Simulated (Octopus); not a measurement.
# NbC (Niobocarbide) (Fm-3m) in Octopus: reference runs

Reference runs on NbC (Niobocarbide): the cell as given.

All numbers are computed with Octopus 16.4; they aren't measurements. Logs are shortened: lines on timing, memory, paths and dates and some standing lists are left out, and cuts for length are marked.

### Step 1. The crystal as given

It takes space group Fm-3m (No. 225, cubic). The conventional cell has a = 4.469 Å, b = 4.469 Å, c = 4.469 Å, α = 90.00°, β = 90.00°, γ = 90.00°. Nb (site symmetry m-3m) is surrounded by 6 C at 2.23 Å. Around C (site symmetry m-3m) lie 6 Nb at 2.23 Å.

### Step 2. Single point, PBEsol

inp

```
CalculationMode = gs
UnitsOutput = eV_Angstrom
PeriodicDimensions = 3
ExperimentalFeatures = yes
PseudopotentialSet = pseudodojo_pbesol
%LatticeParameters
 1*angstrom | 1*angstrom | 1*angstrom
%
%LatticeVectors
 0 | 2.23455 | 2.23455
 2.23455 | 0 | 2.23455
 2.23455 | 2.23455 | 0
%
%ReducedCoordinates
 "Nb" | 0 | 0 | 0
 "C" | 0.5 | 0.5 | 0.5
%
%Spacing
 0.13167212*angstrom | 0.13167212*angstrom | 0.13167212*angstrom
%
DerivativesOrder = 8
%KPointsGrid
 10 | 10 | 10
%
KPointsUseSymmetries = yes
XCFunctional = gga_x_pbe_sol + gga_c_pbe_sol
SmearingFunction = fermi_dirac
Smearing = 0.05*eV
ExtraStates = 8
Eigensolver = chebyshev_filter
ConvRelDens = 3e-7
MaximumIter = 120
```

Potentials or basis: pseudodojo_pbesol (PseudoDojo 0.4, PBEsol).

Command:

```bash
> OMP_NUM_THREADS=1 octopus > out.log
```

out.log:

```text
Running octopus

[... 13 lines left out ...]

Input: [AllElectronType = no]
Input: [PseudopotentialSet = pseudodojo_pbesol]
Reading Coordinates from ReducedCoordinates block

****************************** Species *******************************
  Species 'Nb'
    type             : pseudopotential
    file             : 'Nb.upf'
    file format      : UPF2
    valence charge   : 13.0
    atomic number    :  41
    form on file     : kleinman-bylander
    lmax             : 2
    llocal           : -1
    projectors per l : 2
    total projectors : 6
    application form : kleinman-bylander
    orbitals         : 10
    bound orbitals   : 10

  Species 'C'
    type             : pseudopotential
    file             : 'C.upf'
    file format      : UPF2
    valence charge   : 4.0
    atomic number    :   6
    form on file     : kleinman-bylander
    lmax             : 1
    llocal           : -1
    projectors per l : 2
    total projectors : 4
    application form : kleinman-bylander
    orbitals         :  4
    bound orbitals   :  4

**********************************************************************

***************************** Symmetries *****************************
Space group No.  225
International: Fm-3m
Schoenflies: Oh^5
Info: The system has    48 symmorphic symmetries that can be used.
  Index                Rotation matrix                      Fractional translations
    1 :     1   0   0     0   1   0     0   0   1      0.000000    0.000000    0.000000
    2 :    -1   0   0     0  -1   0     0   0  -1      0.000000    0.000000    0.000000
    3 :     1   0  -1     1   0   0     1  -1   0      0.000000    0.000000    0.000000
    4 :    -1   0   1    -1   0   0    -1   1   0      0.000000    0.000000    0.000000
    5 :     0   1  -1     1   0  -1     0   0  -1      0.000000    0.000000    0.000000
    6 :     0  -1   1    -1   0   1     0   0   1      0.000000    0.000000    0.000000
[... 40 lines left out ...]
   47 :     0   1  -1    -1   1   0     0   1   0      0.000000    0.000000    0.000000
   48 :     0  -1   1     1  -1   0     0  -1   0      0.000000    0.000000    0.000000
Info: The system also has     0 nonsymmorphic symmetries (not used for electrons).
[... 245 lines left out ...]
      1       7      -41.281210    2.000000   ( 6.6E-05)
[... 23 lines left out ...]
     16       2       33.379988    0.000000   ( 1.6E-01)
     17       2       33.612058    0.000000   ( 1.0E-01)
     17      20       33.814534    0.000000   ( 1.4E-01)
     17      16       34.019234    0.000000   ( 1.6E-01)
     17       4       34.487256    0.000000   ( 1.7E-01)
     17       3       34.743046    0.000000   ( 1.7E-01)
     16       1       35.444161    0.000000   ( 7.8E-02)
     17       1       38.889782    0.000000   ( 1.6E-01)

Density of states:

--------------------%-------------------------------------------------
--------------------%-------------------------------------------------
--------------------%-------------------------------------------------
--------------------%-------------------------------------------------
--------------------%--------------------%----------------------------
--------------------%--------------------%-------%--------------------
%-------------------%--------------------%-------%--------------------
%-------------------%%-------------------%------%%--%----%------------
%-------------------%%------------%%----%%%---%%%%%%%%%-%%%-----------
%-------------------%%------------%%---%%%%%-%%%%%%%%%%%%%%%%%%%------
                                              ^

Fermi energy =    11.947336 eV

**********************************************************************

*********************** SCF CYCLE ITER #    2 ************************
 etot  = -1.85367585E+03 abs_ev   =  1.08E+01 rel_ev   =  6.97E-02
 ediff =        1.14E+00 abs_dens =  2.05E+00 rel_dens =  1.21E-01
Matrix vector products: 1175
Converged eigenvectors: 0
[... 127 lines left out ...]
*********************** SCF CYCLE ITER #   13 ************************
 etot  = -1.85861527E+03 abs_ev   =  3.68E-05 rel_ev   =  2.31E-07
 ediff =        1.62E-06 abs_dens =  1.35E-06 rel_dens =  7.95E-08
Matrix vector products: 1175
Converged eigenvectors: 0

#  State  KPoint  Eigenvalue [eV]  Occupation    Error
      1       1      -44.305038    2.000000   ( 9.7E-08)
      1       2      -44.294755    2.000000   ( 9.7E-08)
      1       3      -44.291330    2.000000   ( 5.2E-08)
      1       4      -44.278889    2.000000   ( 5.2E-08)
      1       5      -44.269884    2.000000   ( 5.3E-08)
      1       6      -44.267724    2.000000   ( 5.3E-08)
      1      10      -44.255315    2.000000   ( 5.3E-08)
      1       7      -44.249644    2.000000   ( 5.3E-08)
[... 23 lines left out ...]
     17       7       30.316116    0.000000   ( 4.8E-02)
     17       4       31.301720    0.000000   ( 4.2E-02)
     16       3       31.556323    0.000000   ( 3.0E-02)
     17       3       31.577231    0.000000   ( 4.7E-02)
     16       2       31.884286    0.000000   ( 3.9E-02)
     17       2       32.568300    0.000000   ( 4.6E-02)
     16       1       33.616678    0.000000   ( 6.6E-03)
     17       1       33.641716    0.000000   ( 4.1E-02)

Density of states:

---------------------%------------------------------------------------
---------------------%------------------------------------------------
---------------------%------------------------------------------------
---------------------%------------------------------------------------
---------------------%------------------------------------------------
---------------------%-----------------------%------------------------
---------------------%-----------------------%------%-----------------
%--------------------%-----------------------%-----%%--------%--------
%--------------------%-----------------%----%%%---%%%--%-----%%-------
%--------------------%-----------------%%--%%%%%%%%%%%%%%%%%%%%%%%----
                                                 ^

Fermi energy =    11.259577 eV

**********************************************************************

Info: SCF converged in   13 iterations

** Warning:
**   Some of the states are not fully converged!

Info: Number of matrix-vector products:      15275
Info: Finished writing information to 'restart/gs'.

Octopus emitted 17 warnings.
```

static/info:

```text
**

********************** Brillouin zone sampling ***********************
Dimensions of the k-point grid      = 10 10 10
Total number of k-points            = 1000
Number of symmetry-reduced k-points = 47
[... 942 lines left out ...]
      rel_energy =  2.37854994E-08 ( 0.00000000E+00)
      abs_dens =  1.35216667E-06 ( 0.00000000E+00)
      rel_dens =  7.95392158E-08 ( 3.00000000E-07)
      abs_evsum =  3.67983367E-05 ( 0.00000000E+00) [eV]
      rel_evsum =  2.31006499E-07 ( 0.00000000E+00)

Forces on the ions [eV/A]
 Ion                        x              y              z
   1        Nb   0.00000000E+00   0.00000000E+00   0.00000000E+00
   2         C   0.00000000E+00   0.00000000E+00   0.00000000E+00
 ----------------------------------------------------------
 Max abs force   0.00000000E+00   0.00000000E+00   0.00000000E+00
   Total force   0.00000000E+00   0.00000000E+00   0.00000000E+00
```

Wall time 5.8 min (1 thread of Intel Xeon Platinum 8375C at 2.90GHz (Ice Lake), shared host); peak memory 0.78 GiB.

Results:

| Property | Result |
| --- | --- |
| Free energy | -1858.6181 eV |
| Band gap on the k mesh | none (metal or under the smearing width) |
